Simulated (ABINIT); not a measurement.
GaAs:

```
As Ga
1.0
    -2.47805    2.63170    1.48483
     2.47805   -2.63170    1.48483
     2.47805    2.63170   -1.48483
As Ga
1 1
Direct
  0.95242 0.95242 0.00000
  0.60206 0.10206 0.50000
```

Measurements of this composition are mostly on another form, of space group No. 216.

* Program: ABINIT 10.8.3 (patched build)
* Task: relaxation of cell and atoms
* Functional: LDA
* Potentials or basis: JTH PAW LDA v2.0
* Cutoff: 463 eV
* k mesh: 8 × 8 × 8
* Occupations: fermi-dirac, width 0.05 eV
* Spin: no spin polarisation

At the start: pressure -5.7 GPa; volume 19.37 Å³/atom.

Q: Where does the relaxation end?

A: Over 18 steps the energy falls by 32.4 meV/atom and the volume is 17.82 Å³/atom (-8.0 %); space group Imm2 (No. 44, to 0.05 Å).

The path:
| step | energy change (eV) | largest force (eV/Å) | pressure (GPa) | volume (Å³) |
| --- | --- | --- | --- | --- |
| 1 | 0.0000 | 0.0188 | -5.66 | 38.73 |
| 2 | -0.0217 | 0.0174 | -4.63 | 38.07 |
| 3 | -0.0578 | 0.0164 | 0.74 | 35.41 |
| 4 | -0.0587 | 0.0161 | -0.03 | 35.72 |
| 5 | -0.0590 | 0.0168 | -0.08 | 35.73 |
| 6 | -0.0597 | 0.0212 | -0.04 | 35.68 |
| 7 | -0.0597 | 0.0221 | 0.00 | 35.66 |
| 8 | -0.0598 | 0.0241 | 0.07 | 35.62 |
| 9 | -0.0598 | 0.0270 | 0.11 | 35.60 |
| 10 | -0.0599 | 0.0320 | 0.11 | 35.60 |
| 11 | -0.0601 | 0.0377 | 0.04 | 35.63 |
| 12 | -0.0603 | 0.0483 | -0.09 | 35.68 |
| 13 | -0.0570 | 0.0938 | -0.82 | 35.98 |
| 14 | -0.0614 | 0.0677 | -0.38 | 35.79 |
| 15 | -0.0618 | 0.0573 | -0.32 | 35.76 |
| 16 | -0.0632 | 0.0422 | -0.34 | 35.77 |
| 17 | -0.0646 | 0.0128 | -0.18 | 35.68 |
| 18 | -0.0648 | 0.0004 | -0.07 | 35.64 |

Final structure:
```xyz
2
Lattice="-2.4841 2.5188 1.4241 2.4841 -2.5188 1.4241 2.4841 2.5188 -1.4241" Properties=species:S:1:pos:R:3 pbc="T T T"
As    0.0000    0.0000    2.5999
Ga    0.0000    2.5188    0.4034
```

Cost: the LDA cell relaxation behind this (2 atoms in its input) took 16 min (wall time) on one thread of Intel Xeon Platinum 8488C (Sapphire Rapids). Launch command: `abinit run.abi > log 2>&1`. The host was shared with other jobs.
